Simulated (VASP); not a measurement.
# MoSe₂: binding between layers

MoSe₂, P6_3/mmc (no. 194), 6 atoms in the cell. VdW-DF-cx; PAW potentials Mo_sv, Se (PBE set).

## Input

INCAR:
```
PREC     = Accurate       # precision mode
ENCUT    = 520            # plane-wave cutoff, eV
EDIFF    = 1E-6           # SCF threshold, eV
ISMEAR   = 0              # smearing method
SIGMA    = 0.02           # smearing width, eV
LREAL    = F              # projectors in reciprocal space
LASPH    = T              # aspherical terms in the spheres
GGA_COMPAT= F            
ALGO     = Normal         # electronic algorithm
NELM     = 150            # most SCF steps
ISIF     = 2              # what is computed and relaxed
LWAVE    = F              # write WAVECAR
LCHARG   = F              # write CHGCAR
GGA      = CX             # functional
LUSE_VDW = T            
AGGAC    = 0.0          
KPAR     = 4             
```

KPOINTS.step1:
```
k-points
0
Gamma
  6 6 3
```

KPOINTS.step3:
```
k-points
0
Gamma
  6 6 2
```

KPOINTS.step9:
```
k-points
0
Gamma
  6 6 1
```

POSCAR.step1:
```
MoSe2
1.0
    3.2880000000      0.0000000000      0.0000000000
   -1.6440000000      2.8474915276      0.0000000000
    0.0000000000      0.0000000000     12.3000000000
Mo Se
2 4
Direct
    0.6666666670      0.3333333330      0.7621951220
    0.3333333330      0.6666666670      0.2621951220
    0.6666666670      0.3333333330      0.3932926830
    0.3333333330      0.6666666670      0.8932926830
    0.6666666670      0.3333333330      0.1310975610
    0.3333333330      0.6666666670      0.6310975610
```

POSCAR.step2:
```
MoSe2
1.0
    3.2880000000      0.0000000000      0.0000000000
   -1.6440000000      2.8474915276      0.0000000000
    0.0000000000      0.0000000000     12.6000000000
Mo Se
2 4
Direct
    0.6666666670      0.3333333330      0.7559523810
    0.3333333330      0.6666666670      0.2559523810
    0.6666666670      0.3333333330      0.3839285710
    0.3333333330      0.6666666670      0.8839285710
    0.6666666670      0.3333333330      0.1279761900
    0.3333333330      0.6666666670      0.6279761900
```

POSCAR.step3:
```
MoSe2
1.0
    3.2880000000      0.0000000000      0.0000000000
   -1.6440000000      2.8474915276      0.0000000000
    0.0000000000      0.0000000000     12.9000000000
Mo Se
2 4
Direct
    0.6666666670      0.3333333330      0.7500000000
    0.3333333330      0.6666666670      0.2500000000
    0.6666666670      0.3333333330      0.3750000000
    0.3333333330      0.6666666670      0.8750000000
    0.6666666670      0.3333333330      0.1250000000
    0.3333333330      0.6666666670      0.6250000000
```

POSCAR.step4:
```
MoSe2
1.0
    3.2880000000      0.0000000000      0.0000000000
   -1.6440000000      2.8474915276      0.0000000000
    0.0000000000      0.0000000000     13.2000000000
Mo Se
2 4
Direct
    0.6666666670      0.3333333330      0.7443181820
    0.3333333330      0.6666666670      0.2443181820
    0.6666666670      0.3333333330      0.3664772730
    0.3333333330      0.6666666670      0.8664772730
    0.6666666670      0.3333333330      0.1221590910
    0.3333333330      0.6666666670      0.6221590910
```

POSCAR.step5:
```
MoSe2
1.0
    3.2880000000      0.0000000000      0.0000000000
   -1.6440000000      2.8474915276      0.0000000000
    0.0000000000      0.0000000000     13.5000000000
Mo Se
2 4
Direct
    0.6666666670      0.3333333330      0.7388888890
    0.3333333330      0.6666666670      0.2388888890
    0.6666666670      0.3333333330      0.3583333330
    0.3333333330      0.6666666670      0.8583333330
    0.6666666670      0.3333333330      0.1194444440
    0.3333333330      0.6666666670      0.6194444440
```

POSCAR.step6:
```
MoSe2
1.0
    3.2880000000      0.0000000000      0.0000000000
   -1.6440000000      2.8474915276      0.0000000000
    0.0000000000      0.0000000000     14.1000000000
Mo Se
2 4
Direct
    0.6666666670      0.3333333330      0.7287234040
    0.3333333330      0.6666666670      0.2287234040
    0.6666666670      0.3333333330      0.3430851060
    0.3333333330      0.6666666670      0.8430851060
    0.6666666670      0.3333333330      0.1143617020
    0.3333333330      0.6666666670      0.6143617020
```

POSCAR.step7:
```
MoSe2
1.0
    3.2880000000      0.0000000000      0.0000000000
   -1.6440000000      2.8474915276      0.0000000000
    0.0000000000      0.0000000000     15.3000000000
Mo Se
2 4
Direct
    0.6666666670      0.3333333330      0.7107843140
    0.3333333330      0.6666666670      0.2107843140
    0.6666666670      0.3333333330      0.3161764710
    0.3333333330      0.6666666670      0.8161764710
    0.6666666670      0.3333333330      0.1053921570
    0.3333333330      0.6666666670      0.6053921570
```

POSCAR.step8:
```
MoSe2
1.0
    3.2880000000      0.0000000000      0.0000000000
   -1.6440000000      2.8474915276      0.0000000000
    0.0000000000      0.0000000000     18.9000000000
Mo Se
2 4
Direct
    0.6666666670      0.3333333330      0.6706349210
    0.3333333330      0.6666666670      0.1706349210
    0.6666666670      0.3333333330      0.2559523810
    0.3333333330      0.6666666670      0.7559523810
    0.6666666670      0.3333333330      0.0853174600
    0.3333333330      0.6666666670      0.5853174600
```

POSCAR.step9:
```
MoSe2
1.0
    3.2880000000      0.0000000000      0.0000000000
   -1.6440000000      2.8474915276      0.0000000000
    0.0000000000      0.0000000000     28.9000000000
Mo Se
2 4
Direct
    0.6666666670      0.3333333330      0.6115916960
    0.3333333330      0.6666666670      0.1115916960
    0.6666666670      0.3333333330      0.1673875430
    0.3333333330      0.6666666670      0.6673875430
    0.6666666670      0.3333333330      0.0557958480
    0.3333333330      0.6666666670      0.5557958480
```

Commands (each step's output is kept before the next begins):
```
cat potpaw_PBE.64/Mo_sv/POTCAR potpaw_PBE.64/Se/POTCAR > POTCAR
cp KPOINTS.step1 KPOINTS
cp POSCAR.step1 POSCAR
mpirun -np 4 vasp_std > vasp.out
rm WAVECAR CHG
cp POSCAR.step2 POSCAR
mpirun -np 4 vasp_std > vasp.out
rm WAVECAR CHG
cp KPOINTS.step3 KPOINTS
cp POSCAR.step3 POSCAR
mpirun -np 4 vasp_std > vasp.out
rm WAVECAR CHG
cp POSCAR.step4 POSCAR
mpirun -np 4 vasp_std > vasp.out
rm WAVECAR CHG
cp POSCAR.step5 POSCAR
mpirun -np 4 vasp_std > vasp.out
rm WAVECAR CHG
cp POSCAR.step6 POSCAR
mpirun -np 4 vasp_std > vasp.out
rm WAVECAR CHG
cp POSCAR.step7 POSCAR
mpirun -np 4 vasp_std > vasp.out
rm WAVECAR CHG
cp POSCAR.step8 POSCAR
mpirun -np 4 vasp_std > vasp.out
rm WAVECAR CHG
cp KPOINTS.step9 KPOINTS
cp POSCAR.step9 POSCAR
mpirun -np 4 vasp_std > vasp.out
```

## Result

- Binding energy, rigid layers (meV/Å²): 23.8
- Best gap between layers (Å): 3.13

Rigid layers pulled apart:

| Gap (Å) | Energy (meV/Å² a gap) |
|---|---|
| 2.92 | -22.36 |
| 3.08 | -23.69 |
| 3.23 | -23.59 |
| 3.38 | -22.67 |
| 3.52 | -21.32 |
| 3.83 | -18.23 |
| 4.42 | -12.95 |
| 6.22 | -3.85 |
| 11.22 | 0.00 |

VASP 6.6.1 took 1374 s on 4 cores (Intel Xeon Platinum 8259CL @ 2.50GHz (Skylake/Cascade Lake)), a shared host.
